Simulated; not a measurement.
Crystal: CoTe2 (Mattagamite).

```
Te Co
1.0
     5.30100    0.00000    0.00000
     0.00000    6.29800    0.00000
     0.00000    0.00000    3.88200
Te Co
4 2
Direct
  0.72000 0.14000 0.50000
  0.78000 0.64000 0.00000
  0.28000 0.86000 0.50000
  0.22000 0.36000 0.00000
  0.50000 0.50000 0.50000
  0.00000 0.00000 0.00000
```

Base run:

| Property | Result |
| --- | --- |
| Program | unnamed code |
| Functional | PBE |
| Potentials or basis | built-in PAW |
| Cutoff | 420 eV (not typed: the program's choice for these potentials) |
| k mesh | 5 × 4 × 7 |
| Occupations | gaussian, width 0.011 eV |
| Spin | collinear spin, ferromagnetic start |
| Starting moments | [0.0, 0.0, 0.0, 0.0, 2.0, 2.0] μB |

Its results: band gap on the k mesh none (metal or under the smearing width); pressure 2.0 GPa; net moment 1.39 μB per cell; site moments Te +0.01; Co +0.65 μB; largest force 0.341 eV/Å.

The run is repeated on the same cell with these changes: occupations from gaussian, width 0.011 eV to fermi-dirac, width 0.05 eV. What comes out?

Band gap on the k mesh none (metal or under the smearing width); pressure 1.9 GPa; net moment 1.18 μB per cell; site moments Te +0.01; Co +0.56 μB; largest force 0.347 eV/Å.

Caveats: spin-orbit coupling is left out, which moves the levels of the heavy elements (some runs).

Wall time of the runs with 6 atoms in the input: PBE single point, 7.9 s; PBE band structure, 21 s. They ran on 2 threads of AMD EPYC 9R45 (Zen 5). Launch command: `dft run input.yaml --threads 2 --pin off --max-ram 5632MiB --backend cpu --events-out ev --progress --plain --runs-dir out`. Each time covers all that its run computed. The hosts were shared with other jobs. The program was a development build.
